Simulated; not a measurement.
LaRh3B2

Method: PBE, scalar-relativistic; no spin polarisation; PAW, 420 eV, 6×6×10 k-mesh, Gaussian smearing of 0.05 eV; PAW files: the program's generated set soft_2.

```
La B Rh
1.0
     5.49069    0.00000    0.00000
    -2.74535    4.75508    0.00000
     0.00000    0.00000    3.17374
La B Rh
1 2 3
Direct
  0.00000 0.00000 0.00000
  0.33333 0.66667 0.00000
  0.66667 0.33333 0.00000
  0.50000 0.00000 0.50000
  0.50000 0.50000 0.50000
  0.00000 0.50000 0.50000
```

The chain of runs began from a cell as deposited in COD, expanded in volume.

The cell is relaxed to zero pressure at this level.

The cell has space group P6/mmm (read at 0.01 Å). In it the stress is 0.03, 0.03, -0.03, 0.00, 0.00, 0.00 GPa and the largest force component 0.000 eV/Å. Each change below starts from this cell, without further relaxation. Stress is in GPa, positive in compression, in the order xx, yy, zz, yz, xz, xy; energies are counted from the cell above and are free energies with the smearing's entropy, which match forces and stress in a metal.

Task: What happens when atom 1 (La) is moved by 0.05 Å along y?

Result: The energy changes by 6.7 meV per cell, and the force on it along the shift is -0.270 eV/Å (−F/u = 5.40 eV/Å²). Stress: 0.07, 0.13, 0.03, 0.00, 0.00, 0.00.
| atom | Fx (eV/Å) | Fy | Fz |
| --- | --- | --- | --- |
| La1 | 0.000 | -0.270 | 0.000 |
| B2 | 0.000 | 0.039 | 0.000 |
| B3 | 0.000 | 0.028 | 0.000 |
| Rh4 | 0.000 | 0.013 | 0.000 |
| Rh5 | 0.047 | 0.095 | 0.000 |
| Rh6 | -0.047 | 0.095 | 0.000 |
In a harmonic crystal the energy would rise by −½F·u = ½ × 5.40 × 0.05² eV = 6.8 meV, which matches.

Task: What happens when atom 6 (Rh) is moved by 0.02 Å along x?

Result: The energy changes by 3.0 meV per cell, and the force on it along the shift is -0.298 eV/Å (−F/u = 14.91 eV/Å²). Stress: 0.06, 0.03, -0.01, 0.00, 0.00, 0.00.
```tsv
atom	Fx (eV/Å)	Fy	Fz
La1	0.016	-0.019	0.000
B2	0.017	0.009	0.000
B3	0.014	0.008	0.000
Rh4	0.063	0.068	0.000
Rh5	0.188	0.005	0.000
Rh6	-0.298	-0.070	0.000
```
In a harmonic crystal the energy would rise by −½F·u = ½ × 14.91 × 0.02² eV = 3.0 meV, which matches.

Task: What stress follows from an engineering strain of 3 % in xx, atoms carried along?

Result: -9.58, -2.91, -4.03, 0.00, 0.00, 0.00 GPa; the energy changes by 77.3 meV per cell.
```
atom  Fx (eV/Å)      Fy     Fz
 La1      0.000   0.000  0.000
  B2      0.000   0.029  0.000
  B3      0.000  -0.029  0.000
 Rh4      0.000   0.000  0.000
 Rh5      0.000   0.000  0.000
 Rh6      0.000   0.000  0.000
```
The change of the stress over the strain gives a clamped-atom stiffness of about 320 GPa for this component, a secant value that lies under the elastic constant in tension and over it in compression, by several per cent for each per cent of strain.
In a harmonic crystal the energy would rise by V(½Cε² − σ₀ε), with σ₀ the stress of the unstrained cell, = 74.1 meV, close to the run's value; the rest has the sign of the anharmonic part, which a secant stiffness overstates.

Task: What stress follows from an engineering strain of -1 % in xz, atoms carried along?

Result: 0.05, 0.04, -0.02, 0.00, 0.89, 0.00 GPa; the energy changes by 2.3 meV per cell.
The change of the stress over the strain gives a clamped-atom stiffness of about 89 GPa for this component.
In a harmonic crystal the energy would rise by V(½Cε² − σ₀ε), with σ₀ the stress of the unstrained cell, = 2.3 meV, which matches.

Task: All atoms and the cell are disturbed at random:
```
CELL_PARAMETERS angstrom
5.45986 0.03884 0.01004
-2.69630 4.82942 -0.05229
0.00580 -0.03155 3.14783
ATOMIC_POSITIONS crystal
La 0.98832 0.00086 0.93841
B 0.34644 0.68462 0.00643
B 0.68069 0.31574 0.06067
Rh 0.48684 0.99341 0.53178
Rh 0.51552 0.50779 0.48753
Rh 0.98220 0.49758 0.47518
```
Give the energy change, the stress and the forces.

Result: 647.2 meV per cell; stress 7.96, -2.17, 3.61, 2.58, 1.73, -1.02 GPa.
| atom | Fx (eV/Å) | Fy | Fz |
| --- | --- | --- | --- |
| La1 | 0.381 | 0.164 | 0.730 |
| B2 | 0.241 | -0.852 | 0.454 |
| B3 | -1.091 | -0.127 | -2.139 |
| Rh4 | -0.054 | 0.293 | -0.315 |
| Rh5 | -2.155 | -0.096 | 0.180 |
| Rh6 | 2.678 | 0.617 | 1.090 |

Task: All atoms and the cell are disturbed at random:
```
CELL_PARAMETERS angstrom
5.42614 -0.02827 -0.04666
-2.73756 4.80693 -0.00559
-0.02697 -0.01930 3.20122
ATOMIC_POSITIONS crystal
La 0.04881 0.99128 0.04976
B 0.30696 0.66914 0.93608
B 0.66201 0.33190 0.03248
Rh 0.51815 0.02219 0.47293
Rh 0.48136 0.48682 0.55787
Rh 0.98270 0.49867 0.45087
```
Give the energy change, the stress and the forces.

Result: 1103.9 meV per cell; stress 11.38, 5.62, 5.54, 0.69, 4.43, 0.78 GPa.
```
atom  Fx (eV/Å)      Fy      Fz
 La1     -2.236   0.372  -0.781
  B2      0.765  -0.099   1.400
  B3     -0.982   0.259  -2.221
 Rh4      0.296  -2.539   0.980
 Rh5      0.195   0.937  -0.445
 Rh6      1.962   1.069   1.068
```

Spin–orbit coupling, which matters for such heavy elements, is left out.

Time and hardware: 7 timed runs behind this (PBE single point; inputs of 6 atoms) needed 3.5 to 20 s of wall time each (median 7.6 s), on 4 threads of Arm Neoverse V2. Launch command: `dft run input.yaml --threads 4 --pin off --max-ram 7168MiB --backend cpu --events-out ev --progress --plain --runs-dir out`. The hosts were shared with other jobs. The program was a development build.
